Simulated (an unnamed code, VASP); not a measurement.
MgB2: VASP and the unnamed code over several settings

```xyz
3
Lattice="3.1054 0.0000 0.0000 -1.5527 2.6894 0.0000 0.0000 0.0000 3.5463" Properties=species:S:1:pos:R:3 pbc="T T T"
Mg    0.0000    0.0000    0.0000
B     1.5527    0.8965    1.7732
B     0.0000    1.7929    1.7732
```

Change from the starting cell: volume scaled by 1.02.

Single points on this cell with VASP 6.6.1 and the unnamed code. Each row is one pair of runs. Alike in all rows: spin: off; k mesh: 10 × 10 × 8; smearing: fermi-dirac, width 0.05 eV; VASP's potentials, cutoff: VASP PAW PBE potentials, release 64 (Mg, B), 520 eV.

```csv
level,"unnamed code's potentials, cutoff","gap on the k mesh at the Fermi level (eV), VASP","gap on the k mesh at the Fermi level (eV), the unnamed code","pressure (GPa), VASP","pressure (GPa), the unnamed code","largest component of the traceless stress (GPa), VASP","largest component of the traceless stress (GPa), the unnamed code"
PBE,"unnamed-code PAW, 420 eV",none,none,-4.0,-3.7,0.64,0.76
PBE,"PseudoDojo stringent (PBE files), 1143 eV",none,none,-4.0,-3.7,0.64,0.86
PBEsol,"unnamed-code PAW, 420 eV",?,none,?,-5.8,?,0.64
```

Problem. Fill in what VASP gave in row 3.

Solution. gap on the k mesh at the Fermi level (eV): none; pressure (GPa): -5.8; largest component of the traceless stress (GPa): 0.50.

A gap of «none» marks a metal or a gap that the smearing closes.

Caveats: the PAW data sets were made with another functional, which shifts forces and pressure a little (VASP); the PAW data sets come from PBE, with cores solved anew for the run's functional, which leaves a small shift of forces and pressure (unnamed code).

Wall times: PBE single point in the unnamed code (2 runs), 1.1 to 1.6 s each on 1 to 2 threads; PBEsol single point in the unnamed code, 2.5 s on one thread. They ran on various Intel Xeon processors. Each time covers all that its run computed. The hosts were shared, and the unnamed code was a development build.
